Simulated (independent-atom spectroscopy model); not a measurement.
**VPbClO₃: photoelectron survey**

Material: VPbClO₃, density 5.477 g/cm³ (from a DFT-relaxed cell). Simulated survey. Each area is atoms × Dirac-Hartree-Slater cross section × dipole angular factor (unpolarised light) × TPP-2M mean free path, with flat transmission and tabulated elemental binding energies, so there are no chemical shifts. The TPP-2M gap parameter is set to 0, which shortens the paths if the solid is an insulator. Listed are full shells bound by more than 14 eV, with kinetic energy above 150 eV and area above 1 % of the strongest (a doublet is listed only if both partners pass the cuts on binding and kinetic energy, and then whole if its stronger partner passes 1 %); Auger lines and the 2s levels of N, O and F are left out, and shallow levels are bands in real solids.

Conditions: photon energy 1486.7 eV, 45° between source and analyser.

| binding energy (eV) | assignment | relative intensity |
| --- | --- | --- |
| 18.0 | Cl 3s | 1.3 |
| 18.1 | Pb 5d5/2 | 12.8 |
| 20.7 | Pb 5d3/2 | 9.1 |
| 37.2 | V 3p | 7.8 |
| 66.3 | V 3s | 3.8 |
| 83.3 | Pb 5p3/2 | 10.1 |
| 106.4 | Pb 5p1/2 | 3.9 |
| 136.9 | Pb 4f7/2 | 100.0 |
| 141.7 | Pb 4f5/2 | 78.4 |
| 147.0 | Pb 5s | 3.8 |
| 200.0 | Cl 2p3/2 | 11.1 |
| 202.0 | Cl 2p1/2 | 5.7 |
| 270.0 | Cl 2s | 10.7 |
| 412.2 | Pb 4d5/2 | 85.2 |
| 434.3 | Pb 4d3/2 | 58.2 |
| 512.1 | V 2p3/2 | 36.1 |
| 519.8 | V 2p1/2 | 18.6 |
| 532.0 | O 1s | 45.8 |
| 626.7 | V 2s | 17.5 |
| 643.5 | Pb 4p3/2 | 34.4 |
| 761.9 | Pb 4p1/2 | 10.2 |
| 891.8 | Pb 4s | 7.7 |
